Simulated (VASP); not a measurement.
# AlAs: relaxation of the cell

AlAs, F-43m (no. 216), 2 atoms in the cell. PBEsol; PAW potentials As, Al (PBE set).

## Input

INCAR.step1:
```
ALGO = Normal
EDIFF = 1E-8
EDIFFG = -0.005
ENCUT = 430
GGA = PS
IBRION = 2
ISIF = 3
ISMEAR = 0
KPAR = 2
LASPH = T
LCHARG = F
LREAL = F
LWAVE = F
NELM = 120
NSW = 60
PREC = Accurate
SIGMA = 0.02
```

INCAR.step2, as INCAR.step1 but for:
```
- EDIFFG = -0.005
- IBRION = 2
+ EDIFFG = -0.001
+ IBRION = 1
```

KPOINTS:
```
k-points
0
Gamma
  10 10 10
```

POSCAR.step1:
```
AlAs
1.0
    0.0000000000      2.8304000000      2.8304000000
    2.8304000000      0.0000000000      2.8304000000
    2.8304000000      2.8304000000      0.0000000000
As Al
1 1
Direct
    0.7500000000      0.7500000000      0.7500000000
    0.0000000000      0.0000000000      0.0000000000
```

Commands (each step's output is kept before the next begins):
```
cat potpaw_PBE.64/As/POTCAR potpaw_PBE.64/Al/POTCAR > POTCAR
cp INCAR.step1 INCAR
cp POSCAR.step1 POSCAR
mpirun -np 2 vasp_std > vasp.out
cp CONTCAR POSCAR
cp INCAR.step2 INCAR
mpirun -np 2 vasp_std > vasp.out
```

## Result

- Volume (A^3): 45.845
- Pressure left (GPa): 0.00
- Ionic steps: 4
- SCF steps in all: 45

Ionic steps (each pass sets up its plane waves anew for its first cell):

| Pass | Step | Energy (eV) | Volume (A^3/atom) | Pressure (GPa) | SCF steps |
|---|---|---|---|---|---|
| 1 | 1 | -10.06472 | 22.6748 | 0.81 | 14 |
| 1 | 2 | -10.06563 | 23.0521 | -0.40 | 9 |
| 1 | 3 | -10.06595 | 22.9224 | 0.00 | 8 |
| 2 | 4 | -10.06602 | 22.9224 | 0.00 | 14 |

The volume after each pass is 22.9224, 22.9224 A^3/atom.

VASP 6.6.1 took 14 s on 2 cores (Intel Xeon 6975P-C (Granite Rapids)), a shared host.
